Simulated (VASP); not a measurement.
SrSnP:

```
Sr Sn P
1.0
     4.38119    0.00000    0.00000
     0.00000    4.38119    0.00000
     0.00000    0.00000    8.98224
Sr Sn P
2 2 2
Direct
  0.00000 0.50000 0.66746
  0.50000 0.00000 0.33254
  0.50000 0.00000 0.94737
  0.00000 0.50000 0.05263
  0.00000 0.50000 0.32606
  0.50000 0.00000 0.67394
```

The cell is a database's computed one.

- Program: VASP 6.6.1
- Task: relaxation of cell and atoms
- Functional: LDA
- Potentials or basis: VASP PAW LDA potentials, release 64 (Sr_sv, Sn_d, P)
- Cutoff: 600 eV
- k mesh: 8 × 8 × 4
- Occupations: gaussian, width 0.03 eV
- Spin: no spin polarisation

At the start: pressure -2.9 GPa; volume 28.74 Å³/atom.

Q: How do energy, volume and symmetry change on relaxing?

A: Over 13 steps the energy falls by 18.3 meV/atom and the volume is 26.84 Å³/atom (-6.6 %); space group P4/nmm (No. 129, to 0.05 Å).

Step by step:
| step | energy change (eV) | largest force (eV/Å) | pressure (GPa) | volume (Å³) |
| --- | --- | --- | --- | --- |
| 1 | 0.0000 | 0.0829 | -2.86 | 172.41 |
| 2 | -0.0946 | 0.4206 | 0.77 | 159.93 |
| 3 | -0.0989 | 0.3596 | 0.09 | 161.95 |
| 4 | -0.1066 | 0.0964 | 0.03 | 160.85 |
| 5 | -0.1082 | 0.0669 | 0.04 | 161.17 |
| 6 | -0.1094 | 0.0398 | 0.00 | 161.26 |
| 7 | -0.1098 | 0.0257 | -0.05 | 161.35 |
| 8 | -0.1099 | 0.0205 | 0.02 | 161.16 |
| 9 | -0.1099 | 0.0228 | 0.04 | 161.10 |
| 10 | -0.1100 | 0.0117 | 0.01 | 161.10 |
| 11 | -0.1100 | 0.0203 | -0.01 | 161.11 |
| 12 | -0.1101 | 0.0119 | 0.00 | 161.09 |
| 13 | -0.1101 | 0.0093 | 0.01 | 161.06 |

Final structure:
```xyz
6
Lattice="4.2816 0.0000 0.0000 0.0000 4.2816 0.0000 0.0000 0.0000 8.7856" Properties=species:S:1:pos:R:3 pbc="T T T"
Sr    4.2816    2.1408    5.8675
Sr    2.1408    0.0000    2.9181
Sn    2.1408    0.0000    8.3325
Sn    0.0000    2.1408    0.4531
P     0.0000    2.1408    2.8952
P     2.1408    0.0000    5.8904
```

Timing: the LDA cell relaxation behind this (6 atoms in its input) took 13 min (wall time) on 2 MPI ranks of Intel Xeon Platinum 8375C (Ice Lake). The command was `mpirun -np 2 vasp_std > vasp.out`. The host was shared with other jobs.
